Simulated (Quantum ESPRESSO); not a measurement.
The system is Pd4Au3, a slab with vacuum.

```xyz
7
Lattice="2.8525 0.0000 0.0000 -1.4262 2.4703 0.0000 0.0000 0.0000 28.8356" Properties=species:S:1:pos:R:3 pbc="T T T"
Pd    0.0000    1.6469    7.5000
Au    1.4262    0.8234    9.8059
Pd    0.0000    0.0000   12.1119
Au    0.0000    1.6469   14.4178
Pd    1.4262    0.8234   16.7237
Au    0.0000    0.0000   19.0297
Pd    0.0000    1.6469   21.3356
```

A sound run:

```yaml
Program: Quantum ESPRESSO 7.5
Task: work function
Functional: PBE
Potentials_or_basis: unnamed-code NC SR PBE
Cutoff: 1116 eV
Density_cutoff: 4463 eV
k_mesh: 9 × 9 × 1
Occupations: fermi-dirac, width 0.05 eV
Spin: no spin polarisation
```

It gives largest force 0.096 eV/Å; band gap on the k mesh none (metal or under the smearing width).

Question: What do these careless settings give instead: cutoff 667 eV in place of 1116 eV; density cutoff 2680 eV in place of 4463 eV?

Answer: Largest force 0.118 eV/Å; band gap on the k mesh none (metal or under the smearing width). The run converged, but these numbers show the error of the settings and aren't properties of the slab.

Timing: of two timed runs behind this, the shorter needed 2.2 min of wall time and the longer 4.4 min, on 2 MPI ranks of Arm Neoverse V2. The hosts were shared with other jobs.
